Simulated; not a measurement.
MnBr2: the effect of functional

MnBr2:

```xyz
3
Lattice="3.7684 0.0000 0.0000 -1.8842 3.2635 0.0000 0.0000 0.0000 6.1063" Properties=species:S:1:pos:R:3 pbc="T T T"
Br    1.8842    1.0878    4.5798
Br    0.0000    2.1757    1.5266
Mn    0.0000    0.0000    0.0000
```

The cell isn't the ideal one: volume scaled by 0.96.

Alike in all runs:

- Program: an electronic-structure code
- Task: single point
- Potentials or basis: built-in PAW
- k mesh: 8 × 8 × 5
- Occupations: fermi-dirac, width 0.05 eV
- Spin: collinear spin, ferromagnetic start
- Starting moments: [0.0, 0.0, 4.0] μB

```csv
functional,cutoff,gap on the mesh (eV),pressure (GPa),largest force (eV/Å)
LDA,420 eV (not typed: the program's choice for these potentials),?,?,?
PBEsol,420 eV (not typed: the program's choice for these potentials),1.20,0.4,0.18
r2SCAN,500 eV (not typed: the program's choice for these potentials),2.35,2.7,0.01
```

Q: What does the run with functional LDA give?

A: gap on the mesh 0.94 eV; pressure -1.9 GPa; largest force 0.33 eV/Å.

Caveats: odd divisions of the mesh miss points on the zone boundary, where band edges often lie, so the gap on the mesh can be too wide; the cell's inner coordinates are idealised or old, which leaves forces on the atoms; the PAW data sets come from PBE, with cores solved anew for the run's functional, which leaves a small shift of forces and pressure; this functional lacks dispersion, which binds the layers, so the pressure and a relaxed spacing across them are unreliable (some runs); the magnetic or orbital state may not be the lowest (some runs).

A k mesh can miss the band edges.

Runs at the PBE level aren't shown here.

Wall times with 3 atoms in the input: r2SCAN single point, 5.3 s on 2 threads of AMD EPYC 9R45 (Zen 5); PBEsol single point, 6.8 s on 2 threads of AMD EPYC 7R43 (Zen 3); LDA single point, 7 s on 2 threads of AMD EPYC 7R43 (Zen 3). Launch command: `dft run input.yaml --threads 2 --pin off --max-ram 5632MiB --backend cpu --events-out ev --progress --plain --runs-dir out`. The times give a sense of scale, and aren't a controlled comparison. The hosts were shared, so the times are rough. The program was a development build.
